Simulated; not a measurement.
# MgCu4Sn: how well frozen cores do

Does the method matter for MgCu4Sn? The same cell, functional and mesh are run with all-electron LAPW, PAW with frozen cores and datasets made for this crystal.

The COD entry's cell or inner coordinates are ideal or old and differ from later refinements, so a difference from it is no clean test against experiment.

Computed with an electronic-structure code (DFT PBE, scalar-relativistic, unless a step's input says otherwise).

## (1) Starting point

The structure is cubic, space group F-43m (No. 216). Conventional cell: a = 7.042 Å, b = 7.042 Å, c = 7.042 Å, α = 90.00°, β = 90.00°, γ = 90.00°. Mg (site symmetry -43m) is surrounded by 12 Cu at 2.92 Å and 4 Sn at 3.05 Å. Around Cu (site symmetry 3m) lie 6 Cu at 2.49 Å. Sn (site symmetry -43m) is surrounded by 12 Cu at 2.92 Å and 4 Mg at 3.05 Å.

Coordinates:

```cif
data_structure
_symmetry_space_group_name_H-M 'P 1'
_symmetry_Int_Tables_number 1
_cell_length_a 4.9794
_cell_length_b 4.9794
_cell_length_c 4.9794
_cell_angle_alpha 60.000
_cell_angle_beta 60.000
_cell_angle_gamma 60.000
_cell_volume 87.30
loop_
_atom_site_label
_atom_site_type_symbol
_atom_site_fract_x
_atom_site_fract_y
_atom_site_fract_z
_atom_site_occupancy
Mg1 Mg 0.75000 0.75000 0.75000 1
Cu1 Cu 0.37500 0.87500 0.37500 1
Cu2 Cu 0.37500 0.37500 0.87500 1
Cu3 Cu 0.37500 0.37500 0.37500 1
Cu4 Cu 0.87500 0.37500 0.37500 1
Sn1 Sn 0.00000 0.00000 0.00000 1
```

Structure: COD 1525035, as refined from experiment and not relaxed.

Atoms are numbered in the order of the input: Mg1, Cu2, Cu3, Cu4, Cu5, Sn6.

## (2) All-electron LAPW

Input file input.yaml:

```yaml
crystal:
  lattice:
    - [0.0, 3.521, 3.521]
    - [3.521, 0.0, 3.521]
    - [3.521, 3.521, 0.0]
  atoms:
    - { symbol: Mg, position: [0.75, 0.75, 0.75] }
    - { symbol: Cu, position: [0.375, 0.875, 0.375] }
    - { symbol: Cu, position: [0.375, 0.375, 0.875] }
    - { symbol: Cu, position: [0.375, 0.375, 0.375] }
    - { symbol: Cu, position: [0.875, 0.375, 0.375] }
    - { symbol: Sn, position: [0.0, 0.0, 0.0] }
kpoints:
  mp_grid: { grid: [9, 9, 9] }
  band_path:
    path:
      - [0.0, 0.0, 0.0]
      - [-0.5, -0.5, 0.0]
      - [-0.375, -0.375, 0.25]
      - [-0.375, 0.0, 0.375]
      - [0.0, 0.0, 0.0]
      - [0.0, 0.0, 0.5]
      - [-0.5, -0.25, 0.25]
      - [-0.5, -0.5, 0.0]
    npoints: 8
scf:
  occupations: { method: fermi_dirac, width: 0.08 }
hamiltonian:
  xc: pbe
  pseudopotentials: { kind: all_electron, lapw: { basis_error: 0.001 } }
output:
  forces: true
  stress: true
  eigenvalues: true
  fatbands: true
  populations: true
  dos: { projected: true, de: 0.2, e_range: [-14, 8] }
```

Log:

```text
Mg: projections on atomic orbitals take those of the free atom 1s2 2s2 2p6 3s2, of charge +0.00 (hamiltonian.pseudopotentials.projection_atoms)
Cu: projections on atomic orbitals take those of the free atom 1s2 2s2 2p6 3s2 3p6 3d10 4s1, of charge +0.00 (hamiltonian.pseudopotentials.projection_atoms)
Sn: projections on atomic orbitals take those of the free atom 1s2 2s2 2p6 3s2 3p6 3d10 4s2 4p6 4d10 5s2 5p2, of charge +0.00 (hamiltonian.pseudopotentials.projection_atoms)
LAPW: plane waves up to 9.069 Å⁻¹, error target 1.0e-3 eV per atom; small_component_spin mean_spin; Mg in spheres of 1.290 Å, 10 of its electrons in bands, Dirac shells []; Cu in spheres of 1.245 Å, 19 of its electrons in bands, Dirac shells []; Sn in spheres of 1.290 Å, 22 of its electrons in bands, Dirac shells []
Engine: dft
Pseudopotentials: kind: all_electron
Pseudopotential: Mg, LAPW, valence charge 10, Koelling and Harmon's equation, gaussian nucleus
Pseudopotential: Cu, LAPW, valence charge 19, Koelling and Harmon's equation, gaussian nucleus
Pseudopotential: Sn, LAPW, valence charge 22, Koelling and Harmon's equation, gaussian nucleus
Functional definition: PBE
  parameter kappa = 0.804
  parameter beta = 0.06672455060314922
  exchange = pbe_x(kappa = kappa, mu = beta*pi^2/3)
  correlation = pbe_c(beta = beta)
Crystal: 6 atoms, lattice volume = 87.303 Å³
Basis set: ecut = 313.3291005145619 eV, 1067 PW (Γ), exchange–correlation at level 2
Bands: 65, of which v1, the nominal top of the filled ones, is band 54 counted from 1 (53 counted from 0)
Symmetry: 24 space group operations
Space group: F-43m (ITA 216), of the structure as read, at distance tolerance 4.4e-5 Å
k-points: 35 of 729 (time reversal used)
Non-local potential: Mg, projectors of the file, none
Non-local potential: Cu, projectors of the file, none
Non-local potential: Sn, projectors of the file, none
Initial density: superposition of atomic densities (chi_scale 0.1, normalization cell, long waves kept (reshape's long-wave potential 0.00 eV rms))
Initial wavefunctions: plane waves of lowest kinetic energy (no species holds an atomic orbital)
Functional: x = pbe(κ = 0.804, μ = 0.2195149727645171), c = pbe(β = 0.06672455060314922)
iter 1 solved again at ethr=1.70e-3 eV; its pass at ethr=1.00e-1 eV (dr2=1.83e0 eV) is discarded
SCF iter   1: F=—  HF=-353682.735153 eV  |F-HF|=—  |Δ(HF+E_count)|=         —  Δρ=4.81e-2  dr2=1.84e0  ethr=1.70e-3  ⟨swp⟩=2.0  Hψ=14875  notcnv=0
preconditioner: auto → Kerker (q_TF=auto, 2.827 Å⁻¹)  [metal: Δε(μ)=0.011 eV  Ē_g=11.115 eV  σ=0.080 eV  W_gap=0.03  n_scr=26 (ndim 8)  ℏωp=30.8 eV  f_vac=0.000  D(μ)=2.29/eV (n_scr^D=14)]
SCF iter   2: F=—  HF=-353689.893306 eV  |F-HF|=—  |Δ(HF+E_count)|=    7.16e0  Δρ=3.80e-2  dr2=3.32e0  ethr=1.70e-3  ⟨swp⟩=3.0  Hψ=7826  notcnv=0
SCF iter   3: F=—  HF=-353680.177923 eV  |F-HF|=—  |Δ(HF+E_count)|=    9.72e0  Δρ=1.88e-2  dr2=1.04e0  ethr=1.70e-3  ⟨swp⟩=2.6  Hψ=6788  notcnv=0
iter 4 solved again at ethr=9.32e-5 eV; its pass at ethr=9.67e-4 eV (dr2=1.01e-1 eV) is discarded
SCF iter   4: F=—  HF=-353678.850693 eV  |F-HF|=—  |Δ(HF+E_count)|=    1.33e0  Δρ=1.06e-2  dr2=1.01e-1  ethr=9.32e-5  ⟨swp⟩=2.0  Hψ=11393  notcnv=0
SCF iter   5: F=—  HF=-353678.764507 eV  |F-HF|=—  |Δ(HF+E_count)|=   8.62e-2  Δρ=3.59e-3  dr2=2.46e-2  ethr=9.31e-5  ⟨swp⟩=2.0  Hψ=6385  notcnv=0
SCF iter   6: F=—  HF=-353678.757449 eV  |F-HF|=—  |Δ(HF+E_count)|=   7.06e-3  Δρ=1.56e-3  dr2=5.52e-3  ethr=2.28e-5  ⟨swp⟩=2.0  Hψ=6384  notcnv=0
SCF iter   7: F=—  HF=-353678.754289 eV  |F-HF|=—  |Δ(HF+E_count)|=   3.16e-3  Δρ=1.23e-3  dr2=2.77e-3  ethr=5.11e-6  ⟨swp⟩=2.0  Hψ=6383  notcnv=0
SCF iter   8: F=—  HF=-353678.752642 eV  |F-HF|=—  |Δ(HF+E_count)|=   1.65e-3  Δρ=5.34e-4  dr2=4.73e-4  ethr=2.56e-6  ⟨swp⟩=2.0  Hψ=6382  notcnv=0
SCF iter   9: F=—  HF=-353678.752286 eV  |F-HF|=—  |Δ(HF+E_count)|=   3.56e-4  Δρ=9.27e-5  dr2=1.03e-5  ethr=4.38e-7  ⟨swp⟩=2.0  Hψ=6382  notcnv=0
SCF iter  10: F=—  HF=-353678.752285 eV  |F-HF|=—  |Δ(HF+E_count)|=   9.37e-7  Δρ=4.42e-5  dr2=2.10e-6  ethr=9.58e-9  ⟨swp⟩=2.1  Hψ=6387  notcnv=0
SCF iter  11: F=—  HF=-353678.752283 eV  |F-HF|=—  |Δ(HF+E_count)|=   2.33e-6  Δρ=8.62e-6  dr2=1.12e-7  ethr=1.95e-9  ⟨swp⟩=2.0  Hψ=6384  notcnv=0
SCF iter  12: F=-353678.752283 eV  HF=-353678.752283 eV  |F-HF|=3.38e-9  |Δ(HF+E_count)|=   4.02e-8  Δρ=3.84e-6  dr2=1.63e-8  ethr=1.03e-10  ⟨swp⟩=2.0  Hψ=6384  notcnv=0
SCF 1 converged in 12 iterations: F = -353678.752283 eV  dr2 = 1.63e-8
NSCF: frozen V_eff on 57 k-points
SCF converged after 12 iterations
Free energy (F): -353678.752283 eV
Harris-Foulkes:  -353678.752283 eV  (|F-HF|=3.38e-9)
Internal energy: -353678.726425 eV  (E = F + TS)
E sigma→0 (E₀):  -353678.739354 eV
Entropy (-TS):   -0.025857 eV (-4.310 meV/atom)
Fermi energy:    14.980488 eV
--- Per-component energies (eV) ---
  E_band       = -2516.234474
  E_kinetic    = 365477.763880
  E_xc         = -12310.243878
  E_electrostatic = -706846.246427  (all electrons and nuclei)
  E_smearing   = -0.025857  (= −TS)
  E_closure    = 0.000000  (closes the sum)
  E_atoms      = -353657.629603  (free atoms, spherical and without spin; not in F)
  Σ components = -353678.752283   (vs F -353678.752283, Δ=0.00e0)
  Basis errors (estimates in eV, not in F): energy 2.6e-4 per atom: plane waves 2.3e-4 (1.2e-4 summed), levels above the bands 2.8e-50, relativity 3.1e-8, radial functions 2.8e-5, core shells 5.1e-7; eigenvalues (radial functions only) 2.3e-6; not estimated: angular momenta, meshes, grids; target (lapw.basis_error) 1.0e-3; muffin-tin radii Mg 1.290 Å, Cu 1.245 Å, Sn 1.290 Å
--- Forces (eV/Å), atoms counted from 1 ---
  atom   1  Mg    -0.00000000    -0.00000000     0.00000000
  atom   2  Cu    -0.07663371     0.07663371    -0.07663371
  atom   3  Cu    -0.07663371    -0.07663371     0.07663371
  atom   4  Cu     0.07663371     0.07663371     0.07663371
  atom   5  Cu     0.07663371    -0.07663371    -0.07663371
  atom   6  Sn     0.00000000    -0.00000000     0.00000000
  max |Σ_I F_I| component: 1.59e-17 eV/Å
--- Stress (GPa, compression-positive) ---
        1.868979       0.000000      -0.000000
        0.000000       1.868979       0.000000
       -0.000000       0.000000       1.868979
  P = ⅓ Tr σ = 1.8690 GPa (18.690 kbar)
--- Band table (eV; the first three rows and the last of 35) ---
  k-point 0: bands = ["-114.3658", "-97.6633", "-97.6498", "-97.6498", "-97.6498", "-70.1502", "-70.1502", "-70.1502", "-60.9368", "-55.0957", "-55.0599", "-55.0599", "-55.0599", "-55.0495", "-55.0495", "-55.0084", "-55.0084", "-55.0084", "-54.9748", "-54.9748", "-54.9748", "-27.6937", "-27.6937", "-27.6937", "-6.3884", "-6.3884", "-6.3884", "-6.3808", "-6.3808", "4.6748", "9.6887", "10.7034", "10.7034", "10.7034", "10.8162", "10.8162", "10.8162", "11.3899", "11.3899", "12.6520", "12.6520", "12.6520", "12.7521", "12.7521", "12.7690", "12.7690", "12.7690", "13.4961", "13.4961", "13.4961", "13.6585", "14.0845", "14.0845", "14.0845", "15.7675", "17.0128", "17.0128", "17.0128", "17.7594", "17.7594", "19.5209", "20.2280", "20.2280", "20.2280", "28.5271"]
  k-point 1: bands = ["-114.3658", "-97.6630", "-97.6501", "-97.6498", "-97.6498", "-70.1502", "-70.1502", "-70.1502", "-60.9368", "-55.0934", "-55.0591", "-55.0589", "-55.0589", "-55.0489", "-55.0489", "-55.0095", "-55.0095", "-55.0084", "-54.9779", "-54.9752", "-54.9752", "-27.6937", "-27.6937", "-27.6937", "-6.3884", "-6.3882", "-6.3882", "-6.3809", "-6.3809", "4.7824", "9.6683", "10.5830", "10.7281", "10.7281", "10.8026", "10.8588", "10.8588", "11.4046", "11.4046", "12.6058", "12.6058", "12.6215", "12.6491", "12.6925", "12.6925", "12.7591", "12.7591", "13.1563", "13.3149", "13.3149", "13.4961", "14.1569", "14.2439", "14.2439", "15.8333", "16.8382", "16.8382", "17.5067", "17.8314", "17.8314", "19.4936", "20.7850", "20.7850", "21.0441", "27.4720"]
  k-point 2: bands = ["-114.3658", "-97.6621", "-97.6509", "-97.6498", "-97.6498", "-70.1502", "-70.1502", "-70.1502", "-60.9368", "-55.0875", "-55.0568", "-55.0568", "-55.0563", "-55.0466", "-55.0466", "-55.0128", "-55.0128", "-55.0084", "-54.9867", "-54.9763", "-54.9763", "-27.6937", "-27.6937", "-27.6937", "-6.3884", "-6.3876", "-6.3876", "-6.3810", "-6.3810", "5.0978", "9.4151", "10.3565", "10.7952", "10.7982", "10.7982", "10.9765", "10.9765", "11.4529", "11.4529", "12.2123", "12.3865", "12.3865", "12.5729", "12.6070", "12.6070", "12.6417", "12.7437", "12.7437", "13.0665", "13.0665", "13.4961", "14.1558", "14.3640", "14.3640", "15.9193", "16.5345", "16.5345", "18.1343", "18.2575", "18.2575", "20.6305", "22.0539", "22.0539", "22.5025", "25.6423"]
  k-point 34: bands = ["-114.3658", "-97.6574", "-97.6556", "-97.6498", "-97.6498", "-70.1502", "-70.1502", "-70.1502", "-60.9368", "-55.0596", "-55.0537", "-55.0491", "-55.0445", "-55.0351", "-55.0342", "-55.0270", "-55.0238", "-55.0173", "-55.0119", "-54.9849", "-54.9830", "-27.6937", "-27.6937", "-27.6937", "-6.3879", "-6.3869", "-6.3844", "-6.3830", "-6.3805", "6.7165", "8.7760", "9.4016", "9.7312", "11.0686", "11.2637", "11.3186", "11.3821", "11.4341", "11.4810", "11.7360", "11.7782", "11.8411", "11.9740", "12.1848", "12.2805", "12.4215", "12.4453", "12.5938", "12.6464", "12.8917", "13.0290", "13.0602", "13.2503", "15.4048", "16.2465", "16.9118", "18.2247", "20.5363", "21.3085", "21.6539", "22.4065", "22.7410", "23.3108", "23.8199", "24.5893"]
--- Löwdin populations: 6 sites ---
  site symbol       q [e]
     0     Mg     10.7945
     1     Cu     28.7696
     2     Cu     28.7696
     3     Cu     28.7696
     4     Cu     28.7696
     5     Sn     51.2201
  spilling = 0.005095 (of n_electrons = 178.000000)
```

It took 98 s on 2 threads, shared host.

In short: pressure 1.87 GPa; no gap; largest force 0.133 eV/Å.

At the corners of the path (eV, zero at the Fermi level):

```tsv
point	band 51	band 52	band 53	band 54	band 55	band 56	band 57
Γ	-1.32	-0.90	-0.90	-0.90	0.79	2.03	2.03
X	-2.21	-1.92	-0.93	-0.93	-0.82	5.89	6.02
U	-2.03	-1.93	-1.28	-0.88	1.32	3.43	3.90
K	-2.03	-1.93	-1.28	-0.88	1.32	3.43	3.90
Γ	-1.32	-0.90	-0.90	-0.90	0.79	2.03	2.03
L	-1.48	-0.87	-0.78	-0.78	0.78	1.35	1.35
W	-2.00	-1.96	-1.76	0.60	1.43	1.75	2.91
X	-2.21	-1.92	-0.93	-0.93	-0.82	5.89	6.02
```

States per cell, counted by energy window (eV from the Fermi level, on a grid of 0.20 eV):

```tsv
from	to	total	Cu 3d	Cu 4s	Sn 5p
-10	-9	0.59	0.01	0.27	0.02
-9	-8	1.38	0.07	0.37	0.02
-8	-7	0.00	0.00	0.00	0.00
-7	-6	1.44	0.17	0.64	0.40
-6	-5	1.33	0.38	0.40	0.32
-5	-4	4.86	3.08	0.67	0.83
-4	-3	13.60	12.55	0.37	0.46
-3	-2	17.42	16.59	0.38	0.20
-2	-1	6.40	5.24	0.36	0.29
-1	0	2.90	1.06	0.37	0.98
0	1	0.85	0.15	0.15	0.16
1	2	1.95	0.22	0.48	0.33
2	3	1.83	0.13	0.46	0.28
3	4	2.10	0.11	0.57	0.28
4	5	2.20	0.07	0.45	0.28
```

[end of part 1 of 2]
